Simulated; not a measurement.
## NbB2: equation of state with LDA

NbB2:

```
CELL_PARAMETERS angstrom
3.08600 0.00000 0.00000
-1.54300 2.67255 0.00000
0.00000 0.00000 3.30600
ATOMIC_POSITIONS crystal
Nb 0.00000 0.00000 0.00000
B 0.66667 0.33333 0.50000
B 0.33333 0.66667 0.50000
```

* Program: an electronic-structure code
* Task: equation of state
* Functional: LDA
* Potentials or basis: built-in PAW
* Cutoff: 420 eV
* Density cutoff: 1680 eV
* k mesh: 10 × 10 × 8
* Occupations: fermi-dirac, width 0.05 eV
* Spin: no spin polarisation

* Equilibrium volume: 8.94 Å³/atom
* Bulk modulus at fixed shape and positions: 314 GPa
* Pressure derivative of the bulk modulus: 4.0

Energy against volume, from the lowest point:
```csv
volume (Å³/atom),energy (meV/atom)
8.543,18.44
8.725,5.14
8.907,0.00
9.089,2.25
9.271,11.19
9.452,26.16
9.634,46.59
```

All runs of the series together: 7.4 s on 2 threads of Arm Neoverse V1, with other jobs on the host.

Caveat: the cell was scaled at fixed shape and fractional positions, which overstates the stiffness of a crystal with free parameters, most of all of layers and chains.
